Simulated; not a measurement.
# WO3 (P6/mmm): a series of runs, part 2 of 2

The steps go on from the part before.

### 3 Relaxation of cell and atoms, PBEsol+U

Input file input.yaml:

```yaml
crystal:
  lattice:
    - [7.298, 0.0, 0.0]
    - [-3.649, 6.3202533968, 0.0]
    - [0.0, 0.0, 3.899]
  atoms:
    - { symbol: W, position: [0.0, 0.5, 0.0] }
    - { symbol: W, position: [0.5, 0.5, 0.0] }
    - { symbol: W, position: [0.5, 0.0, 0.0] }
    - { symbol: O, position: [0.424, 0.212, 0.0] }
    - { symbol: O, position: [0.212, 0.788, 0.0] }
    - { symbol: O, position: [0.788, 0.576, 0.0] }
    - { symbol: O, position: [0.576, 0.788, 0.0] }
    - { symbol: O, position: [0.788, 0.212, 0.0] }
    - { symbol: O, position: [0.212, 0.424, 0.0] }
    - { symbol: O, position: [0.0, 0.5, 0.5] }
    - { symbol: O, position: [0.5, 0.5, 0.5] }
    - { symbol: O, position: [0.5, 0.0, 0.5] }
hamiltonian:
  xc: pbesol
  pseudopotentials: { kind: paw }
  hubbard: { sites: [{ species: W, l: d, u_eff: 6.0 }] }
kpoints:
  mp_grid: { grid: [3, 3, 5] }
scf:
  occupations: { method: fermi_dirac, width: 0.05 }
output:
  forces: true
  stress: true
  eigenvalues: true
  write_density: true
  write_potential: true
  elf: true
  volumetric_format: npy
relax:
  f_tol: 0.01
  max_steps: 40
  cell: { stress_tol: 0.05 }
```

Potentials or basis: built-in PAW.

On the command line:

```sh
> dft run input.yaml --threads 4 --pin off --max-ram 11264MiB --backend cpu --events-out ev --progress --plain --runs-dir out
```

The log of the run:

```text
Warning: RAYON_NUM_THREADS=4 ignored (pool sized by the plan → 4); use --threads N
W: projections on atomic orbitals take those of the free atom [Kr 4d10 4f14] 5s2 5p6 5d4 6s2, of charge +0.00 (hamiltonian.pseudopotentials.projection_atoms); the dataset's partial waves leave at most 6.5e-5 of an orbital's norm unspanned inside its sphere
O: projections on atomic orbitals take those of the free atom [He] 2s2 2p4, of charge +0.00 (hamiltonian.pseudopotentials.projection_atoms); the dataset's partial waves leave at most 1.9e-8 of an orbital's norm unspanned inside its sphere
Engine: dft, aarch64-unknown-linux-gnu
Pseudopotentials: kind: paw
Pseudopotential: W, paw, valence charge 14, recommended cutoff 420 eV (normal), W.paw
Pseudopotential: O, paw, valence charge 6, recommended cutoff 420 eV (normal), O.paw
Functional definition: PBEsol
  exchange = pbesol_x
  correlation = pbesol_c
Crystal: 12 atoms, lattice volume = 179.842 Å³
[... 138 lines left out ...]
  k-point 2: bands = ["-70.4907", "-70.4902", "-70.4902", "-34.7361", "-34.7361", "-34.7327", "-34.7277", "-34.7256", "-34.7256", "-34.6772", "-34.6209", "-34.6209", "-13.1573", "-12.5965", "-12.5965", "-11.4933", "-11.4351", "-11.4351", "-11.4105", "-11.2674", "-11.2674", "-1.9439", "-1.8928", "-1.8928", "-1.7223", "-1.5729", "-1.5729", "-0.3950", "-0.3007", "-0.0449", "-0.0449", "1.7070", "1.7980", "1.7980", "2.4699", "2.5688", "2.5688", "2.5772", "2.6187", "2.7840", "2.7840", "3.3377", "3.3377", "3.8833", "3.8833", "4.9040", "4.9467", "4.9467", "7.7674", "7.7674", "9.0909", "9.1317", "9.1317", "9.9567", "10.3659", "10.3843", "10.3843", "12.0757", "12.0757", "13.2422"]
  k-point 8: bands = ["-70.4909", "-70.4909", "-70.4908", "-34.7291", "-34.7291", "-34.7257", "-34.7243", "-34.7103", "-34.7103", "-34.6702", "-34.6702", "-34.6322", "-12.6454", "-12.6454", "-12.1992", "-11.7992", "-11.6824", "-11.6824", "-11.4565", "-11.4565", "-11.4164", "-1.6956", "-1.6956", "-1.6805", "-0.9575", "-0.9575", "-0.7719", "0.0900", "0.0900", "0.2283", "0.6356", "0.6356", "0.9010", "0.9010", "1.0911", "1.2691", "1.2691", "1.3968", "2.2612", "3.7737", "3.7737", "3.9149", "3.9149", "4.1688", "4.3391", "4.6348", "4.7491", "4.7491", "7.7751", "9.1557", "9.1557", "9.2677", "9.2677", "9.4210", "9.8218", "9.9855", "9.9855", "12.9404", "13.8449", "13.8449"]
Occupation matrices written to <dir>
--- Relaxed structure (4 steps of the walk, 4 accepted, 2 SCFs on fresh bases) ---
  F+E_penalty+E_count = -35799.60316171 eV   max|allowed force component| = 4.359e-4 eV/Å   (the final SCF, on the basis selected at the relaxed cell)
  cell:  # Å, volume = 179.8471 Å³
    - [7.391571398187392, 0.0, 0.0]
    - [-3.695785699093696, 6.401288604716743, 0.0]
    - [0.0, 0.0, 3.8010115853469286]
  atoms:
    - { symbol: W, position: [0.0, 0.5, 0.0] }
    - { symbol: W, position: [0.5, 0.5, 0.0] }
    - { symbol: W, position: [0.5, 7.862437856896376e-20, 0.0] }
    - { symbol: O, position: [0.4286726556952982, 0.21433632784764917, 0.0] }
    - { symbol: O, position: [0.21433632784764922, 0.7856636721523511, 0.0] }
    - { symbol: O, position: [0.7856636721523509, 0.5713273443047017, 0.0] }
    - { symbol: O, position: [0.5713273443047018, 0.7856636721523511, 0.0] }
    - { symbol: O, position: [0.7856636721523508, 0.21433632784764917, 0.0] }
    - { symbol: O, position: [0.21433632784764917, 0.42867265569529833, 0.0] }
    - { symbol: O, position: [0.0, 0.5, 0.5] }
    - { symbol: O, position: [0.5, 0.5, 0.5] }
    - { symbol: O, position: [0.5, 7.862437856896377e-20, 0.5] }
```

rho_z.tsv:

```text
# z_ang	rho[e/angstrom^3]
# format = dft-planar-average/11
# lattice	7.391571398	0.000000000	0.000000000
# lattice	-3.695785699	6.401288605	0.000000000
# lattice	0.000000000	0.000000000	3.801011585
# sites	12
# site	74	-1.847892850	3.200644302	0.000000000
# site	74	1.847892850	3.200644302	0.000000000
# site	74	3.695785699	0.000000000	0.000000000
# site	8	2.376423406	1.372028693	0.000000000
# site	8	-1.319362293	5.029259912	0.000000000
# site	8	3.695785699	3.657231219	0.000000000
# site	8	1.319362293	5.029259912	0.000000000
# site	8	5.015147992	1.372028693	0.000000000
# site	8	-0.000000000	2.744057386	0.000000000
# site	8	-1.847892850	3.200644302	1.900505793
# site	8	1.847892850	3.200644302	1.900505793
# site	8	3.695785699	0.000000000	1.900505793
0.000000	1.493438e0
0.140778	1.417856e0
0.281556	1.198640e0
0.422335	8.867687e-1
0.563113	5.810770e-1
0.703891	3.558208e-1
[... 19 lines left out ...]
3.519455	1.198640e0
3.660233	1.417856e0
```

Run time: 14 s. Hardware: 4 threads of Arm Neoverse V2, shared host; peak memory 0.62 GiB.

Results:

| Property | Result |
| --- | --- |
| Free energy | -35799.6032 eV |
| Energy gained by relaxing | 22.7 meV/atom |
| Ionic steps | 6 |
| Pressure after relaxing | 0.0 GPa |
| Band gap on the k mesh | 1.13 eV, indirect (least direct gap 1.94 eV) |

Step by step:
| step | energy change (eV) | largest force (eV/Å) | volume (Å³) |
| --- | --- | --- | --- |
| 1 | 0.0000 | 0.0874 | 179.84 |
| 2 | -0.2678 | 0.0598 | 179.76 |
| 3 | -0.2685 | 0.0036 | 179.83 |
| 4 | -0.2731 | 0.0037 | 179.83 |
| 5 | -0.2731 | 0.0004 | 179.85 |
| 6 | -0.2729 | 0.0004 | 179.85 |

Final structure:
```yaml
crystal:
  lattice:
    - [7.39157, 0.00000, 0.00000]
    - [-3.69579, 6.40129, 0.00000]
    - [0.00000, 0.00000, 3.80101]
  atoms:
    - { symbol: W, position: [0.00000, 0.50000, 0.00000] }
    - { symbol: W, position: [0.50000, 0.50000, 0.00000] }
    - { symbol: W, position: [0.50000, 0.00000, 0.00000] }
    - { symbol: O, position: [0.42867, 0.21434, 0.00000] }
    - { symbol: O, position: [0.21434, 0.78566, 0.00000] }
    - { symbol: O, position: [0.78566, 0.57133, 0.00000] }
    - { symbol: O, position: [0.57133, 0.78566, 0.00000] }
    - { symbol: O, position: [0.78566, 0.21434, 0.00000] }
    - { symbol: O, position: [0.21434, 0.42867, 0.00000] }
    - { symbol: O, position: [0.00000, 0.50000, 0.50000] }
    - { symbol: O, position: [0.50000, 0.50000, 0.50000] }
    - { symbol: O, position: [0.50000, 0.00000, 0.50000] }
```

Eigenvalues of the final occupation matrices:
| site | spin | trace | eigenvalues |
| --- | --- | --- | --- |
| site 1 | 1 | 1.76 | 0.33 0.33 0.33 0.38 0.39 |
| site 2 | 1 | 1.76 | 0.33 0.33 0.33 0.38 0.39 |
| site 3 | 1 | 1.76 | 0.33 0.33 0.33 0.38 0.39 |

Caveat: odd divisions of the mesh miss points on the zone boundary, where band edges often lie, so the gap on the mesh can be too wide; the plane-wave basis is chosen anew once the cell has moved, so the energies of steps on either side of that aren't comparable; the pressure holds a Pulay correction of +0.6 GPa for the finite cutoff; spin-orbit coupling is left out, which moves the levels of the heavy elements; the PAW data sets come from PBE, with cores solved anew for the run's functional, which leaves a small shift of forces and pressure. A k mesh can miss the band edges.

### 4 Relaxation of cell and atoms, PBE+D3(BJ)

input.yaml, as its differences from that of step 3:

```diff
@@ -19,7 +19,7 @@
 hamiltonian:
-  xc: pbesol
+  xc: pbe
   pseudopotentials: { kind: paw }
-  hubbard: { sites: [{ species: W, l: d, u_eff: 6.0 }] }
+  dispersion: d3bj
 kpoints:
-  mp_grid: { grid: [3, 3, 5] }
+  mp_grid: { grid: [4, 4, 7] }
 scf:
@@ -30,6 +30,2 @@
   eigenvalues: true
-  write_density: true
-  write_potential: true
-  elf: true
-  volumetric_format: npy
 relax:
```

On the command line:

```sh
> dft run input.yaml --threads 4 --pin off --max-ram 11264MiB --backend cpu --events-out ev --progress --plain --runs-dir out
```

It took 28 s on 4 threads of Arm Neoverse V1, shared host; peak memory 0.62 GiB.

The run converged. Its results:

```
Free energy                            : -36266.4139 eV
Relaxed volume                         : 15.17 Å³/atom
Relaxed cell                           : a = 7.421 Å, b = 7.421 Å, c = 3.817 Å, α = 90.00°, β = 90.00°, γ = 120.00°
Space group after relaxing (to 0.05 Å) : P6/mmm (No. 191)
Energy gained by relaxing              : 22.4 meV/atom
Ionic steps                            : 7
Pressure after relaxing                : 0.0 GPa
Band gap on the k mesh                 : 0.71 eV, indirect (least direct gap 1.40 eV)
```

The path:
```csv
step,energy change (eV),largest force (eV/Å),volume (Å³)
1,0.0000,0.0701,179.84
2,-0.2538,0.0684,182.10
3,-0.2567,0.0015,181.81
4,-0.2564,0.0008,181.90
5,-0.2694,0.0010,181.90
6,-0.2691,0.0004,182.02
7,-0.2693,0.0004,182.02
```

Final structure:
```
W O
1.0
     7.42092    0.00000    0.00000
    -3.71046    6.42670    0.00000
     0.00000    0.00000    3.81651
W O
3 9
Direct
  0.00000 0.50000 0.00000
  0.50000 0.50000 0.00000
  0.50000 0.00000 0.00000
  0.42822 0.21411 0.00000
  0.21411 0.78589 0.00000
  0.78589 0.57178 0.00000
  0.57178 0.78589 0.00000
  0.78589 0.21411 0.00000
  0.21411 0.42822 0.00000
  0.00000 0.50000 0.50000
  0.50000 0.50000 0.50000
  0.50000 0.00000 0.50000
```

Levels at points of the mesh, in eV from the valence-band top:
| k point | band 44 | band 45 | band 46 | band 47 | band 48 | band 49 | band 50 | band 51 | band 52 | band 53 |
| --- | --- | --- | --- | --- | --- | --- | --- | --- | --- | --- |
| (0.00, 0.00, 0.00) | -1.04 | -1.03 | -0.97 | -0.96 | -0.96 | 0.71 | 0.81 | 0.81 | 2.52 | 2.52 |
| (0.00, -0.50, 0.00) | -1.26 | -1.01 | -1.00 | -0.71 | -0.63 | 0.77 | 2.59 | 2.62 | 2.70 | 2.73 |

Caveat: odd divisions of the mesh miss points on the zone boundary, where band edges often lie, so the gap on the mesh can be too wide; the plane-wave basis is chosen anew once the cell has moved, so the energies of steps on either side of that aren't comparable; the pressure holds a Pulay correction of +0.6 GPa for the finite cutoff; spin-orbit coupling is left out, which moves the levels of the heavy elements.

### 5 The runs side by side

| level | U | k mesh | hubbard projectors | double counting | gap on the mesh (eV) | pressure (GPa) | relaxed volume (Å³/atom) |
| --- | --- | --- | --- | --- | --- | --- | --- |
| PBEsol | - | 3 × 3 × 5 | - | - | 0.69 | 0.0 | 14.97 |
| PBEsol+U | W d U = 6 eV | 3 × 3 × 5 | ortho-atomic (the default) | fll (the default) | 1.13 | 0.0 | 14.99 |
| PBE+D3(BJ) | - | 4 × 4 × 7 | - | - | 0.71 | 0.0 | 15.17 |

Alike in all rows: task relaxation of cell and atoms; potentials or basis built-in PAW; no spin polarisation; cell relaxed; cutoff (eV) 420; smearing fermi-dirac 0.05 eV.

Caveats: odd divisions of the mesh miss points on the zone boundary, where band edges often lie, so the gap on the mesh can be too wide; the plane-wave basis is chosen anew once the cell has moved, so the energies of steps on either side of that aren't comparable; spin-orbit coupling is left out, which moves the levels of the heavy elements; the PAW data sets come from PBE, with cores solved anew for the run's functional, which leaves a small shift of forces and pressure (some runs).

Absolute energies hang on the potentials; compare differences alone.
